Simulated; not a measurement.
# Calculated XPS core lines for SiP2O7

Cell: an entry of the Crystallography Open Database (COD; perhaps a calculated or model structure), ions relaxed with PBE at fixed cell; a hole's nearest image is 7.5 Å away.

Space group Pa-3 (No. 205); a = 7.4730 Å.

```
site  Wyckoff  site symmetry       x       y       z
 Si1       4a           .-3.  0.0000  0.0000  0.0000
  P5       8c            .3.  0.3758  0.3758  0.3758
 O13      24d              1  0.4374  0.1844  0.3756
 O37       4b           .-3.  0.5000  0.5000  0.5000
```

One atom of each set is listed.

Method: Kohn–Sham DFT, PBE, plane waves and PAW, scalar-relativistic, 420 eV cutoff, Γ-centred 3×3×3 k-points, fixed occupations.

Each value is a total-energy difference between the cell with one core hole and the ground state (ΔSCF), counted from the top of the valence band. The valence electrons get no spin in the cell with the hole, so they can't polarise against the unpaired core electron; that puts absolute values high, by some tenths of an eV and in some cases by about 1 eV. The periodic images are corrected with the calculated ε∞ = 2.82.

Ground-state potentials at the O nuclei, against atom 13:

```tsv
atom	first shell	ΔV (V)
37	2 P at 1.61 Å, angle 180°	1.73
13	1 P at 1.50 Å, 1 Si at 1.73 Å, angle 147°	0.00
```

Question: The potential gives the initial-state shift. What are the full O 1s shifts against atom 13, with the screening of the hole?

Answer: atom 37: 1.37 eV (final-state part -0.36 eV).

The program doubts some values: the potential far from the hole hasn't levelled off. Shifts between sites are good to a few tenths of an eV; absolute PBE values can be off by an eV or more. Multiplets, satellites and widths aren't calculated.

The cell isn't at the calculated equilibrium (pressure 13 GPa in the ground-state run).

Time and hardware: of two timed runs behind this (inputs of 40 atoms), the shorter took 2.6 min of wall time and the longer 7.8 min, on one thread of Arm Neoverse V1. Launch command: `dft run input.yaml --threads 1 --pin off --max-ram 3072MiB --backend cpu --events-out ev --progress --plain --runs-dir out`. The hosts were shared, so the times are rough. The program was a development build.
